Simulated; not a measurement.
The system is TiO2.

```xyz
12
Lattice="4.8127 0.0000 0.0000 0.0000 4.8719 0.0000 -0.8629 0.0000 4.9666" Properties=species:S:1:pos:R:3 pbc="T T T"
Ti    1.1513    0.2573    1.0586
Ti    3.2300    2.6932    1.4247
Ti    2.7985    4.6146    3.9080
Ti    0.7198    2.1787    3.5419
O    -0.4276    0.8622    4.2293
O     3.9459    3.2981    3.2206
O     4.3774    4.0097    0.7373
O     0.0039    1.5738    1.7460
O     1.7406    3.6911    2.3183
O     2.6406    1.2552    0.1650
O     2.2092    1.1808    2.6483
O     1.3092    3.6167    4.8016
```

The cell comes from a database or a generator and needn't be the stable form of this composition.

Program: an electronic-structure code. Alike in all runs: task band structure; potentials or basis all-electron LAPW, scalar-relativistic; no spin polarisation; cell as given; k mesh 6 × 6 × 6; smearing fermi-dirac 0.05 eV; basis error allowed 0.002 eV/atom.

Question: Order these runs on this cell by their pressure, lowest first.
A. level PBEsol; cutoff (eV) 409
B. level r2SCAN; cutoff (eV) 408
C. level LDA; cutoff (eV) 408

Answer: C (-10.4 GPa), A (-3.8 GPa), B (-1.6 GPa).

Wall times with 12 atoms in the input: PBEsol band structure, 35 s; r2SCAN band structure, 37 s; LDA band structure, 40 s. They ran on 8 threads of Intel Xeon 6975P-C (Granite Rapids). The times give a sense of scale, and aren't a controlled comparison. The hosts were shared, and the program was a development build.
